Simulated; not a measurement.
A 2-atom cell of AgBr started from a crystallographic database, relaxed with r2SCAN in a PAW code. The symmetry is Fm-3m (No. 225, cubic); conventional cell a = 5.786 Å, 24.21 Å³ an atom. Around Ag lie 6 Br at 2.89 Å; around Br lie 6 Ag at 2.89 Å.

The axes x, y and z are those of this cell:
```yaml
crystal:
  lattice:
    - [0.00000, 2.89276, 2.89276]
    - [2.89276, 0.00000, 2.89276]
    - [2.89276, 2.89276, 0.00000]
  atoms:
    - { symbol: Ag, position: [0.00000, 0.00000, 0.00000] }
    - { symbol: Br, position: [0.50000, 0.50000, 0.50000] }
```

Unstrained: The PBE gap is indirect, 0.678 eV (L to Γ), below the direct gap of 2.528 eV at Γ. The r2SCAN gap is indirect, 1.293 eV (L to Γ), below the direct gap of 3.205 eV at Γ. The HSE06 gap is indirect, 2.030 eV (L to Γ), below the direct gap of 3.774 eV at Γ. Meshes: PBE 8×8×8, r2SCAN 8×8×8, HSE06 6×6×6. Strains are changes of length per length, and xy shears are angles. After each strain the atoms were relaxed again with r2SCAN within the symmetry that the strain leaves, so tilts or polar shifts that break it weren't tested; points keep the names that they have in the unstrained zone. No spin polarisation and no zero-point or thermal motion.

Q: Estimate what xy shear, engineering strain (angle) +5.19 % does to the gap.

A: PBE: the gap goes from 0.678 to 0.645 eV (-0.033 eV). r2SCAN: the gap goes from 1.293 to 1.258 eV (-0.035 eV). HSE06: the gap goes from 2.030 to 1.997 eV (-0.033 eV). The r2SCAN energy rises by 1.5 meV an atom.

Q: One strain changed the r2SCAN stress by xx -4.75, yy -4.75, zz -4.75 GPa (compression positive) and the gap by +0.091 eV (PBE), +0.050 eV (r2SCAN), +0.086 eV (HSE06). Which kind of strain was it, and roughly how large?

A: Isotropic +5.45 % on every length. The pattern of the stress gives the kind; the size needs the stiffness, so it is an estimate.

The runs are scalar-relativistic, without spin-orbit coupling.

The meshes of the hybrids are coarse, so their gaps aren't converged to the digits shown.

Run times: 12 timed runs behind this (inputs of 2 atoms) took 0.85 to 67 s of wall time each (median 3.8 s), on 2 to 4 threads of Arm Neoverse N1 or Intel Xeon 6975P-C (Granite Rapids). Of these: PBE band structure, 0.85 s on 2 threads; PBE single point (2 runs), 1 to 2.1 s each on 4 threads; PBE relaxation, 2 s on 2 threads; r2SCAN single point (3 runs), 1.6 to 5.3 s each on 2 to 4 threads; r2SCAN relaxation, 4.8 s on 2 threads; HSE06 single point (3 runs), 34 to 67 s each on 2 to 4 threads. Each time covers all that its run computed. The hosts were shared, and the program was a development build.
